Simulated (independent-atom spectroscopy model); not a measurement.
# EuZnGe: photon attenuation

Material: EuZnGe, density 7.007 g/cm³ (from a DFT-relaxed cell). Calculated by the mixture rule from the Elam, Ravel and Sieber tables (narrow beam).

Input settings:

```yaml
task: "attenuation"
elements: ["Eu", "Zn", "Ge"]
counts: [1, 1, 1]
density: 7.007   # g/cm^3
photon_energy: [5, 10, 14.8, 57.8, 59.54, 91.9, 140.5, 356, 511, 661.7]   # keV
```

```csv
hν (keV),μ/ρ (cm²/g),half-value layer (mm),photo (%),coherent (%),incoherent (%)
5,295.3,0.00335,98.4,1.6,0.0
10,199.8,0.00495,98.7,1.3,0.0
14.8,92.05,0.0107,98.1,1.8,0.1
57.8,7.668,0.129,95.3,3.2,1.5
59.54,7.100,0.139,95.1,3.3,1.7
91.9,2.293,0.431,90.0,4.9,5.1
140.5,0.7924,1.25,79.5,6.7,13.8
356,0.1420,6.96,34.0,6.6,59.4
511,0.09743,10.2,19.7,4.8,75.5
661.7,0.07922,12.5,13.1,3.6,83.3
```
